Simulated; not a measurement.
Input of a run:

input.yaml

```yaml
crystal:
  lattice:
    - [1.8485340378, 1.0672516243, 6.8577207822]
    - [-1.8485340378, 1.0672516243, 6.8577207822]
    - [0.0, -2.1345032486, 6.8577207822]
  atoms:
    - { symbol: Gd, position: [0.22948593, 0.22948593, 0.22948593], spin: 2.08 }
    - { symbol: Gd, position: [0.77051407, 0.77051407, 0.77051407], spin: 4.32 }
    - { symbol: Cl, position: [0.0, 0.0, 0.0] }
    - { symbol: C, position: [0.5, 0.5, 0.5] }
hamiltonian:
  xc: pbe
  pseudopotentials: { kind: paw }
magnetization:
  spin_polarized: true
kpoints:
  mp_grid: { grid: [8, 8, 8] }
scf:
  occupations: { method: fermi_dirac, width: 0.05 }
output:
  forces: true
  stress: true
  eigenvalues: true
```

Potentials or basis: built-in PAW.

The run is started by

```sh
$ dft run input.yaml --threads 2 --pin off --max-ram 5632MiB --backend cpu --events-out ev --progress --plain --runs-dir out
```

Q: Predict the absolute moment.

A: 14.45 μB per cell.

Q: Predict the pressure.

A: 0.5 GPa.

Q: What does it give for the site moments?

A: Gd +6.89; Cl +0.00; C -0.10 μB.

Q: Predict the band gap on the k mesh.

A: None (metal or under the smearing width).

Forces in eV/Å, atoms in the order of the input:
```
Gd   0.000  0.000  0.217
Gd   0.000  0.000 -0.217
Cl   0.000  0.000  0.000
C    0.000  0.000  0.000
```

Caveat: spin-orbit coupling is left out, which moves the levels of the heavy elements; without U or exact exchange the f levels are misplaced, which can close gaps and shift moments and volumes. With open d or f shells a metallic result of PBE can be an artefact of self-interaction; +U or a hybrid may open a gap.

Time and hardware: the PBE single point behind this (4 atoms in its input) took 78 s (wall time) on 2 threads of Arm Neoverse V1, with a peak memory of 0.67 GiB. The host was shared, so the time is rough. The program was a development build.
